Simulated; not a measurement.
**Ga2AsP under changes of volume**

One of the cells (21.461 Å³/atom); the others are scaled copies at fixed shape and fractional positions:

```xyz
4
Lattice="1.9651 1.1346 6.4173 -1.9651 1.1346 6.4173 0.0000 -2.2691 6.4173" Properties=species:S:1:pos:R:3 pbc="T T T"
As    0.0000    0.0000   16.8466
Ga    0.0000    0.0000    9.5779
Ga    0.0000    0.0000    0.0471
P     0.0000    0.0000    7.2190
```

The cell comes from a database or a generator and needn't be the stable form of this composition.

```yaml
Program: an electronic-structure code
Functional: LDA
Potentials_or_basis: all-electron LAPW, scalar-relativistic
Cutoff: 299 eV (chosen from the basis error)
Basis_error_allowed: 0.002 eV/atom
k_mesh: 8 × 8 × 8
Occupations: fermi-dirac, width 0.05 eV
Spin: no spin polarisation
```

```tsv
volume (Å³/atom)	energy over the lowest point (meV/atom)	pressure (GPa)	gap on the mesh (eV)	largest force (eV/Å)
20.174	?	?	?	?
20.603	0.00	0.6	1.07	0.038
21.032	0.54	-1.0	0.94	0.022
21.461	5.32	-2.5	0.79	0.008
21.890	13.86	-3.8	0.65	0.012
22.320	25.74	-5.0	0.50	0.022
22.749	40.59	-6.0	0.36	0.035
```

Problem. What does the run at 20.174 Å³/atom give?

Solution. Energy over the lowest point 4.17 meV/atom; pressure 2.5 GPa; gap on the mesh 1.16 eV; largest force 0.057 eV/Å.

Worked out: A Birch-Murnaghan fit of order 3 (a polynomial in V^(-2/3)) to the other rows has its minimum at 20.76 Å³/atom with B0 = V·E''(V) = 82 GPa and B' = 4.7 at fixed shape and positions, which overstates the stiffness. It gives 4.21 meV/atom at 20.174 Å³/atom, against the run's 4.17, and -dE/dV = 2.5 GPa, against 2.5. A straight line through the other rows of the gap, of slope -7.22 eV per unit of ln V, extrapolates to 1.23 eV, against the run's 1.16.

Energies are extrapolated to zero smearing.

A mesh can miss the band edges. Spin-orbit coupling on As, Ga is left out.

Run times: 7 timed runs behind this (LDA single point; inputs of 4 atoms) took 66 to 74 s of wall time each (median 72 s), on 2 threads of Arm Neoverse V2. Launch command: `dft run input.yaml --threads 2 --pin off --max-ram 6144MiB --backend cpu --events-out ev --progress --plain --runs-dir out`. The hosts were shared, so the times are rough. The program was a development build.
